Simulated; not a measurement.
Runs of the program on BaSn5. Symmetry: P6/mmm, No. 191, hexagonal system. Conventional cell: a = 5.387 Å, b = 5.387 Å, c = 7.313 Å, α = 90.00°, β = 90.00°, γ = 120.00°. Ba (site symmetry 6/mmm) is surrounded by 14 Sn at 3.66 to 3.79 Å. Around Sn (site symmetry 3m) lie 4 Sn at 2.98 to 3.11 Å. Sn (site symmetry 6/mmm) is surrounded by 12 Sn at 3.45 Å and 2 Ba at 3.66 Å. The cell is a database's computed one.

```tsv
level	cutoff (eV)	gap on the mesh (eV)	pressure (GPa)	relaxed volume (Å³/atom)
LDA	420	none	0.0	28.22
RPBE	420	none	0.0	(b)
revPBE	420	none	0.0	31.82
r2SCAN	500	none	0.0	(a)
BLYP	420	none	0.0	33.89
```

Alike in all rows: task relaxation of cell and atoms; potentials or basis built-in PAW; no spin polarisation; cell relaxed; k mesh 6 × 6 × 4; smearing fermi-dirac 0.05 eV.

Question: Fill in the values left out.

Answer: (a) 30.47; (b) 32.17.

Caveats: the plane-wave basis is chosen anew once the cell has moved, so the energies of steps on either side of that aren't comparable; the PAW data sets come from PBE, with cores solved anew for the run's functional, which leaves a small shift of forces and pressure.

A k mesh can miss the band edges, and the runs leave out spin-orbit coupling on Ba, Sn.

A gap of «none» marks a metal or a gap under the smearing width.

Runs at the PBE level aren't shown here.

Wall times with 6 atoms in the input: revPBE cell relaxation, 26 s; RPBE cell relaxation, 26 s; LDA cell relaxation, 31 s; BLYP cell relaxation, 36 s; r2SCAN cell relaxation, 64 s. They ran on 2 threads of Arm Neoverse V2. The times give a sense of scale, and aren't a controlled comparison. The hosts were shared, and the program was a development build.
